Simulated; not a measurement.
**What a change of settings does to a run on BeTe**

Structure from Materials Project entry mp-252 (possibly hypothetical), not relaxed further. The listed cell was then made from it by scaling, straining or moving an atom.

First run: DFT, r2SCAN, PAW with the program's default frozen-core files, scalar-relativistic.

Command: `dft run input.yaml --threads 1 --pin off --max-ram 2048MiB --backend cpu --events-out ev --progress --plain --runs-dir out` The run took about 13 s on 1 thread of a shared machine.

```yaml
crystal:
  lattice:
    - [0.0, 2.8314587876, 2.8314587876]
    - [2.8314587876, 0.0, 2.8314587876]
    - [2.8314587876, 2.8314587876, 0.0]
  atoms:
    - { symbol: Be, position: [0.0052976226, 0.0052976226, -0.0052976226] }
    - { symbol: Te, position: [0.25, 0.25, 0.25] }
kpoints:
  mp_grid: { grid: [8, 8, 8] }
scf:
  occupations: { method: fermi_dirac, width: 0.02 }
hamiltonian:
  xc: r2scan
  pseudopotentials: { kind: paw }
output:
  forces: true
  stress: true
  eigenvalues: true
  efg: { contact_densities: true }
```

Result: converged; pressure -0.16 GPa; largest force 0.191 eV/Å; gap on the k mesh 2.29 eV; 6 SCF iterations.

Spin–orbit coupling is left out, though it moves levels of the heavy atoms by tenths of an eV or more.

The input is then changed:

```diff
@@ -8,7 +8,8 @@
     - { symbol: Te, position: [0.25, 0.25, 0.25] }
 kpoints:
-  mp_grid: { grid: [8, 8, 8] }
+  mp_grid: { grid: [5, 5, 5] }
 scf:
   occupations: { method: fermi_dirac, width: 0.02 }
+  eigensolver: { kind: davidson }
 hamiltonian:
   xc: r2scan
@@ -19,3 +20,4 @@
   eigenvalues: true
   efg: { contact_densities: true }
+accuracy: low
```

Problem. What does the second run give?

Solution. It converged; energy at zero smearing +9.4 meV/atom from the first run; pressure -0.03 GPa; largest force 0.191 eV/Å; gap on the k mesh 2.38 eV (the mesh can miss the band edges); 6 SCF iterations.

The results part of its log:

```
SCF 1 converged in 6 iterations: F = -7089.067727 eV  dr2 = 4.17e-9
  Residual-converged pass: ⟨swp⟩=2.3  Hψ=491  notcnv=0  max |occ|·‖R‖ = 6.5e-6 eV (tolerance 6.7e-6 eV)  dr2=4.19e-9  dr2_τ=2.02e-10  dr2_onsite=2.23e-9  max |Δocc| = 0.0e0
  greatest PAW one-centre occupation: 0.997 electrons in one spin orbital (limit 2), on the Te atom at site 1 (counted from 0), in its partial waves of l = 2
SCF converged after 6 iterations
Free energy (F): -7089.067727 eV
Harris-Foulkes:  -7089.067727 eV  (|F-HF|=3.71e-9)
Internal energy: -7089.067727 eV  (E = F + TS)
E sigma→0 (E₀):  -7089.067727 eV
Fermi energy:    8.295455 eV
--- Per-component energies (eV) ---
  E_band       = -283.242575
  E_kinetic    = 199.233760
  E_local      = -1383.752685  (includes V_loc(G=0)·N_el)
  E_nonlocal   = -305.572694
  E_hartree    = 863.232064
  E_xc         = -133.461455
  E_vxc        = -132.888916  (∫ρ·V_xc dr)
  E_paw        = -4748.197420  (= ΣΔE_a)
  E_vpaw       = -394.284965  (= ΣTr[D̂ρ^β])
  E_aug_tail   = -0.000035  (compensation charges beyond the density's cutoff)
  E_vtau       = 7.556493  (kinetic-family band-sum trace: ∫τ·v_τ [+ j·A + Jᵃ·Aᵃ] dr)
  E_ewald      = -1580.822089
  E_core_change = 0.272828  (= ΣΔE_core)
  E_smearing   = -0.000000  (= −TS)
  E_closure    = 0.000000  (closes the sum)
  Σ components = -7089.067727   (vs F -7089.067727, Δ=0.00e0)
--- Forces (eV/Å), atoms counted from 1 ---
  atom   1  Be     0.00000000    -0.00000000    -0.19123652
  atom   2  Te     0.00000000    -0.00000000     0.19126274
  max |Σ_I F_I| component: 2.62e-5 eV/Å
--- Stress (GPa, compression-positive) ---
       -0.025989       0.406929       0.000000
        0.406929      -0.025989       0.000000
       -0.000000       0.000000      -0.042225
  P = ⅓ Tr σ = -0.0314 GPa (-0.314 kbar)
--- PAW observables at the nuclei: V_zz in 10²¹ V/m², potentials from the cell's mean, atoms counted from 1 ---
  atom   1  Be V_zz =    -0.040478   η = 0.9504   by run symmetry: allowed
            electrostatic potential = -241.577686 V   contact ρ = 237.646471 e/Å³
  atom   2  Te V_zz =    -0.449211   η = 0.9907   by run symmetry: allowed
            electrostatic potential = -8646.220649 V   contact ρ = 1467783.390692 e/Å³
--- Band table (eV; the first three rows and the last of 27) ---
  k-point 0: bands = ["-29.9571", "-29.9551", "-29.9524", "-29.9367", "-29.9364", "-5.6432", "6.9391", "7.0338", "7.1207", "11.0210", "11.0710", "11.1313"]
  k-point 1: bands = ["-29.9562", "-29.9539", "-29.9513", "-29.9365", "-29.9364", "-5.2612", "4.4449", "6.4981", "6.6128", "10.9055", "11.7310", "11.8473"]
  k-point 2: bands = ["-29.9550", "-29.9519", "-29.9497", "-29.9362", "-29.9359", "-4.4311", "1.7827", "5.9230", "6.0406", "10.5913", "12.0340", "12.2095"]
  k-point 26: bands = ["-29.9555", "-29.9507", "-29.9464", "-29.9375", "-29.9345", "-3.7307", "2.0389", "3.4129", "4.5811", "9.9152", "11.9159", "16.1672"]
settings of this run that can trade accuracy for cost: accuracy: low. Do not mix this run's numbers with those of runs without the same settings; the input reference describes each key
```
